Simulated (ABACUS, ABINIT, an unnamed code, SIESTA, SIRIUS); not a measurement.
One calculation of LaSb, 5 ways

```xyz
2
Lattice="0.0000 3.2450 3.2450 3.2450 0.0000 3.2450 3.2450 3.2450 0.0000" Properties=species:S:1:pos:R:3 pbc="T T T"
La    0.0264    0.0316   -0.0477
Sb    3.2459    3.2326    3.2191
```

Atoms were shifted at random by some hundredths of an Å from the given cell, which wasn't relaxed again for these runs.

Alike in all runs: task single point; functional PBEsol; k mesh 7 × 7 × 7; occupations fermi-dirac, width 0.05 eV; no spin polarisation; no spin-orbit coupling. Pressure is positive in compression and, in plane waves, holds the error of the finite cutoff.

| program and potentials | plane-wave cutoff (eV) | notes | pressure (GPa) | largest force (eV/Å) | energy over the undisturbed cell (meV/atom) |
| --- | --- | --- | --- | --- | --- |
| SIRIUS, PseudoDojo 0.4.1 PBEsol standard (scalar relativistic) | 1500 | - | -0.94 | 0.194 | - |
| SIESTA, files PseudoDojo sr-pbesol-0.4.1-standard, DZP (energy shift 0.003 Ry; two zetas on semicore shells) | - | atomic basis | -0.17 | 0.252 | 3.67 |
| ABACUS, PseudoDojo NC SR 0.4.1 PBEsol standard, plane waves | 1510 | - | -0.94 | 0.194 | 2.72 |
| ABINIT, PseudoDojo NC SR PBEsol v0.4.1 standard | 1497 | - | -0.94 | 0.194 | 2.72 |
| unnamed code, all-electron LAPW, scalar-relativistic | - | - | -0.87 | 0.195 | - |

Force on atom 1 (La), eV/Å:

```json
{"program and potentials": "SIRIUS, PseudoDojo 0.4.1 PBEsol standard (scalar relativistic)", "x": "-0.089", "y": "-0.154", "z": "0.076"}
{"program and potentials": "SIESTA, files PseudoDojo sr-pbesol-0.4.1-standard, DZP (energy shift 0.003 Ry; two zetas on semicore shells)", "x": "-0.119", "y": "-0.196", "z": "0.103"}
{"program and potentials": "ABACUS, PseudoDojo NC SR 0.4.1 PBEsol standard, plane waves", "x": "-0.089", "y": "-0.154", "z": "0.076"}
{"program and potentials": "ABINIT, PseudoDojo NC SR PBEsol v0.4.1 standard", "x": "-0.089", "y": "-0.154", "z": "0.076"}
{"program and potentials": "unnamed code, all-electron LAPW, scalar-relativistic", "x": "-0.090", "y": "-0.155", "z": "0.077"}
```

The pressure spans -0.94 (ABACUS, PseudoDojo NC SR 0.4.1 PBEsol standard, plane waves) to -0.17 GPa (SIESTA, files PseudoDojo sr-pbesol-0.4.1-standard, DZP (energy shift 0.003 Ry; two zetas on semicore shells)), with all-electron results at -0.87. Rows in atomic bases carry the error of their basis and grid, which can be large.

Differences between rows come from potentials, basis sets and numerical settings, since the functional is the same but for its coding. Runs on potential files found faulty are left out.

Wall times with 2 atoms in the input: PBEsol single point in the unnamed code, 42 s on 2 threads. The hosts were shared with other jobs. The unnamed code was a development build.
